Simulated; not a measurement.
**¹⁷O NMR of the central transition in K2SnH6O6**

Cell: a computed structure from the Materials Project (it need not be an observed phase), atoms as given.

```
CELL_PARAMETERS angstrom
3.34010 1.92841 4.23119
-3.34010 1.92841 4.23119
0.00000 -3.85682 4.23119
ATOMIC_POSITIONS crystal
K 0.29076 0.29076 0.29076
K 0.70924 0.70924 0.70924
Sn 0.00000 0.00000 0.00000
H 0.81091 0.36062 0.24147
H 0.36062 0.24147 0.81091
H 0.24147 0.81091 0.36062
H 0.18909 0.63938 0.75853
H 0.63938 0.75853 0.18909
H 0.75853 0.18909 0.63938
O 0.80148 0.18062 0.29939
O 0.18062 0.29939 0.80148
O 0.29939 0.80148 0.18062
O 0.19853 0.81938 0.70061
O 0.81938 0.70061 0.19853
O 0.70061 0.19853 0.81938
```

Sites (sets of like atoms) are named by element and the number of their first atom in this list.

All values are calculated (DFT, PBE, plane waves and PAW (field gradients read without the response of the frozen cores, which leaves them typically 4 to 6 % off), scalar-relativistic, 420 eV cutoff, Γ-centred 4×4×4 k-points, Fermi–Dirac smearing 0.02 eV), not measured.

¹⁷O has I = 5/2 and Q = -25.58 mb (Pyykkö 2018); at 14.1 T its Larmor frequency is ν₀ = 81.4 MHz. Only the quadrupole interaction is simulated: positions count from each site's isotropic chemical shift, and J coupling is left out, as are shift anisotropy and dipolar coupling, which fast spinning averages.

Problem. Simulate the second-order pattern (fast magic-angle spinning, Gaussian broadening 0.3 kHz) of site O (1 H at 0.99 Å, 1 Sn at 2.11 Å; also 1 H at 1.90 Å, 3 K at 2.80–3.04 Å).

Solution. The calculation gives C_Q = -6.60 MHz and η = 0.94, so ν_Q = 0.991 MHz and the centre of gravity lies at -51.1 ppm (-4.16 kHz).

offset (kHz), height and a bar:
```
    -9.73          0 
    -9.40          1 
    -9.07          9 ###
    -8.73         15 #####
    -8.40         16 #####
    -8.07         17 #####
    -7.74         18 #####
    -7.41         19 ######
    -7.07         20 ######
    -6.74         21 ######
    -6.41         22 #######
    -6.08         24 #######
    -5.75         26 ########
    -5.41         32 ##########
    -5.08         61 ##################
    -4.75         89 ###########################
    -4.42        100 ##############################
    -4.09         76 #######################
    -3.75         58 #################
    -3.42         49 ###############
    -3.09         43 #############
    -2.76         39 ############
    -2.43         36 ###########
    -2.09         33 ##########
    -1.76         31 #########
    -1.43         29 #########
    -1.10         28 ########
    -0.77         26 ########
    -0.43         25 ########
    -0.10         18 #####
     0.23          2 #
     0.56          0
```

Without spin–orbit coupling (the program notes it for Sn) the gradients can shift by some per cent, and by up to a factor of two, as the program warns.

Timing: the run behind this (15 atoms in its input) took 7.5 s of wall time on one thread of Intel Xeon Platinum 8488C (Sapphire Rapids). The command was `dft run input.yaml --threads 1 --pin off --max-ram 2560MiB --backend cpu --events-out ev --progress --plain --runs-dir out`. The host was shared, so the time is rough. The program was a development build.
